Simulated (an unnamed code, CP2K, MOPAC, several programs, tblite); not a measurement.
**What each method gives for In2Se3 (P-3m1)**

In2Se3 (P-3m1) from a database of computed structures, relaxed with r2SCAN+rVV10 in the unnamed code, was computed with several methods. It is trigonal, P-3m1 (No. 164); a = 3.958 Å, c = 9.538 Å in the conventional setting, 25.88 Å³ an atom. In has 6 Se at 2.64–2.95 Å; Se has 6 In at 2.95 Å; Se has 3 In at 2.64 Å. Spin-unpolarised throughout; all numbers are computed.

```cif
data_structure
_symmetry_space_group_name_H-M 'P 1'
_symmetry_Int_Tables_number 1
_cell_length_a 3.9578
_cell_length_b 3.9579
_cell_length_c 9.5383
_cell_angle_alpha 89.983
_cell_angle_beta 89.991
_cell_angle_gamma 60.003
_cell_volume 129.40
loop_
_atom_site_label
_atom_site_type_symbol
_atom_site_fract_x
_atom_site_fract_y
_atom_site_fract_z
_atom_site_occupancy
In1 In 0.33334 0.33342 0.80520 1
In2 In 0.66666 0.66658 0.19480 1
Se1 Se 0.00000 0.00000 0.00000 1
Se2 Se 0.33332 0.33313 0.33398 1
Se3 Se 0.66668 0.66687 0.66602 1
```

Gaps and times are for a single point on this cell; volume and bulk modulus come from each method's own relaxation or energy curve at fixed shape, which is too stiff where a cell has free coordinates or axes. Times are rough, from shared hosts (Arm Neoverse V1), and each method has its own mesh and cell size. A double dagger marks a value from a curve with shape and coordinates held. PM6 (MOPAC), PM7 (MOPAC), GFN2-xTB (tblite) treat a cluster of cells at its zone centre, which samples few k points: where these miss a band edge, the gap comes out too large for that reason alone. Gaps from k meshes are read at a limited set of points (mesh, symmetry points, PBE's band edges), so each method's own least gap may be somewhat smaller. xTB and the PM methods were fitted mostly to molecules, and can miss a solid's gap by electronvolts. Minimal bases can be far off for gaps. Curves at held shape can't give the bulk modulus of a layered or molecular crystal, so none is listed. d marks a direct gap, i an indirect one (no mark: not told apart), a dash a value that wasn't computed or didn't pass its checks.

| method | kind | gap (eV) | own volume (Å³/atom) | bulk modulus (GPa) | atoms computed | processor time |
| --- | --- | --- | --- | --- | --- | --- |
| PM6 (MOPAC) | semi-empirical | 4.52 | – | – | 60 | – |
| PM7 (MOPAC) | semi-empirical | 4.62 | 27.54‡ | – | 60 | – |
| GFN2-xTB (tblite) | tight binding | 0.22 | 27.77‡ | – | 60 | – |
| light PBE (260 eV, its own mesh) | light plane-wave | 0.04 i | – | – | 5 | 8.1 s |
| PBE/SZV (CP2K) | small basis | 0.10 i | – | – | 5 | – |
| PBE/DZVP (CP2K) | small basis | 0 | 27.33‡ | – | 5 | – |
| PBE | semilocal | 0.03 i | – | – | 5 | 94 s |
| r2SCAN | semilocal | 0.31 i | – | – | 5 | 4.1 min |

Against r2SCAN (0.31 eV) the nearest gap at the points sampled is that of GFN2-xTB (tblite) (-0.09 eV) and the farthest that of PM7 (MOPAC) (+4.30 eV). r2SCAN is only a yardstick of convenience: semilocal gaps usually lie below measured ones, which GLLB-SC and hybrids aim to mend.

Runs without a result: GFN1-xTB (tblite) (single point).

No spin-orbit coupling is included; it can move band edges with weight on the heavy atoms by tenths of an eV.
